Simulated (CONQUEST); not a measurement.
SiC (Moissanite 3C) in CONQUEST: convergence with smearing width

Input of the first run (smearing width 0.4 eV); the others differ in this setting and in those tied to it:

Contents of Conquest_input:

```
IO.Title SiC
IO.Coordinates coords.dat
IO.FractionalAtomicCoords T
IO.Iprint 2
IO.Iprint_init 1
General.NumberOfSpecies 2
General.PseudopotentialType hamann
AtomMove.TypeOfRun static
AtomMove.FullStress T
Grid.GridCutoff 120
DM.SolutionMethod diagon
Diag.MPMesh T
Diag.GammaCentred T
Diag.MPMeshX 9
Diag.MPMeshY 9
Diag.MPMeshZ 6
Diag.kT 0.01469973
minE.SCTolerance 1e-6
Diag.SmearingType 1
Diag.MPOrder 1
SC.MaxIters 100
IO.AtomChargeOutput T
%block ChemicalSpeciesLabel
1 28.090 Si
2 12.010 C
%endblock
```

File coords.dat:

```
    5.8233258888     0.0000000000     0.0000000000
    0.0000000000     5.8233258888     0.0000000000
    0.0000000000     0.0000000000     8.2354264511
4
  0.4616550000   0.5126260000   0.4975360000 1 T T T
  0.9616550000   0.0126260000   0.9975360000 1 T T T
  0.0016905000   0.4974805000   0.2872075000 2 T T T
  0.5016905000   0.9974805000   0.7872075000 2 T T T
```

Potentials or basis: PseudoDojo NC PBE, SZP, grid cutoff 120 Ha.

Launch:

```sh
$ OMP_NUM_THREADS=1 Conquest
```

The cell isn't the ideal one: atoms moved at random.

Hardware: 1 thread of AMD EPYC 9R45 96-Core Processor (Zen 5) (shared host).

```csv
smearing width,energy less the tightest run (meV/atom),SCF cycles,CPU time (s),peak memory (GiB)
0.4 eV,0.21,7,30,0.39
0.3 eV,0.08,7,30,0.39
0.2 eV,0.02,7,29,0.39
0.1 eV,0.01,7,30,0.39
0.05 eV,0.00,7,30,0.39
0.025 eV,0.01,7,30,0.39
0.01 eV,0.00,7,32,0.39
0.005 eV,0.00,7,35,0.39
```

Against the tightest run, the energy stays within 1 meV/atom from 0.4 eV on. The tightest run that finished is the yardstick and may itself not be fully converged.

Caveat, for the tightest run too: the atomic basis is small.
